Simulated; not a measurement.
# Relaxing Y2BiO2

The calculation used DFT PBE, scalar-relativistic, plane waves, PAW.

The start is a database structure of Y2BiO2, space group I4/mmm (No. 139).

The final relaxation ran on this input, with the default PAW datasets:

```yaml
crystal:
  lattice:
    - [-1.9356097, 1.9356097, 6.73630886]
    - [1.9356097, -1.9356097, 6.73630886]
    - [1.9356097, 1.9356097, -6.73630886]
  atoms:
    - { symbol: "Y", position: [0.66842095, 0.66842095, 0.0] }
    - { symbol: "Y", position: [0.33157905, 0.33157905, 0.0] }
    - { symbol: Bi, position: [0.0, 0.0, 0.0] }
    - { symbol: O, position: [0.75, 0.25, 0.5] }
    - { symbol: O, position: [0.25, 0.75, 0.5] }
basis:
  ecutwfc: 420
kpoints:
  mp_grid: { grid: [14, 14, 14] }
hamiltonian:
  xc: pbe
scf:
  occupations: { method: gaussian, width: 0.1 }
output:
  forces: true
  stress: true
  eigenvalues: true
relax:
  adjacent_minimum: "off"
  f_tol: 0.01
  max_steps: 80
  cell: { stress_tol: 0.05 }
```

Launched as:

```bash
dft run input.yaml --threads 1 --pin off --max-ram 2560MiB --backend cpu --events-out ev --progress --plain --runs-dir out
```

Time: 3.6 min on 1 thread of AMD EPYC 7R43 64-Core Processor (Zen 3), with other jobs on the host, peak memory 0.85 GiB.

End of the output:

```
SCF converged after 6 iterations
Free energy (F): -21237.285750 eV
Harris-Foulkes:  -21237.285750 eV  (|F-HF|=7.28e-12)
Internal energy: -21237.281555 eV  (E = F + TS)
E sigma→0 (E₀):  -21237.283652 eV
Entropy (-TS):   -0.004195 eV (-0.839 meV/atom)
Fermi energy:    10.813406 eV
--- Per-component energies (eV) ---
  E_band       = -296.680579
  E_kinetic    = 1267.300744
  E_local      = -3540.430537  (includes V_loc(G=0)·N_el)
  E_nonlocal   = 753.215480
  E_hartree    = 1211.246080
  E_xc         = -648.495515
  E_vxc        = -734.836224  (∫ρ·V_xc dr)
  E_paw        = -16630.543669  (= ΣΔE_a)
  E_vpaw       = -464.426536  (= ΣTr[D̂ρ^β])
  E_aug_tail   = 0.004448  (compensation charges beyond the density's cutoff)
  E_ewald      = -3649.578586
  E_smearing   = -0.004195  (= −TS)
  E_closure    = 0.000000  (closes the sum)
  Σ components = -21237.285750   (vs F -21237.285750, Δ=0.00e0)
--- Forces (eV/Å), atoms counted from 1 ---
  atom   1  Y      0.00000000     0.00000000    -0.00009431
  atom   2  Y      0.00000000     0.00000000     0.00009431
  atom   3  Bi     0.00000000     0.00000000     0.00000000
  atom   4  O      0.00000000     0.00000000     0.00000000
  atom   5  O      0.00000000     0.00000000     0.00000000
  max |Σ_I F_I| component: 2.60e-18 eV/Å
--- Stress (GPa, compression-positive) ---
        0.000422       0.000000       0.000000
        0.000000       0.000422       0.000000
        0.000000       0.000000       0.002576
  P = ⅓ Tr σ = 0.0011 GPa (0.011 kbar)
--- Relaxed structure (5 steps of the walk, 5 accepted, 2 SCFs on fresh bases) ---
  F+E_penalty+E_count = -21237.28575010 eV   max|allowed force component| = 9.431e-5 eV/Å   (the final SCF, on the basis selected at the relaxed cell)
  cell:  # Å, volume = 102.5336 Å³
    - [-1.943091, 1.943091, 6.789219]
    - [1.943091, -1.943091, 6.789219]
    - [1.943091, 1.943091, -6.789219]
  atoms:
    - { symbol: Y, position: [0.668971, 0.668971, 0.000000] }
    - { symbol: Y, position: [0.331029, 0.331029, 0.000000] }
    - { symbol: Bi, position: [0.000000, 0.000000, 0.000000] }
    - { symbol: O, position: [0.75, 0.250000, 0.5] }
    - { symbol: O, position: [0.250000, 0.75, 0.5] }
```

Total energies depend on the potentials used, so only differences within one code and one set of settings carry meaning.

The result has space group I4/mmm (No. 139). Y has 4 O at 2.23 Å; Bi is coordinated by 8 Y at 3.58 Å, 4 Bi at 3.89 Å and 8 O at 3.91 Å; O has 4 Y at 2.23 Å and 4 O at 2.75 Å.

Against the elements it lies at -2.69 eV/atom. Formation energies are uncorrected and refer to the elements' standard structures at the same level (O₂ as a molecule).

The k mesh leaves about 4 meV/atom of noise in metals. Spin–orbit coupling is left out.

Symmetry constrained the relaxation, so the result can be a saddle point.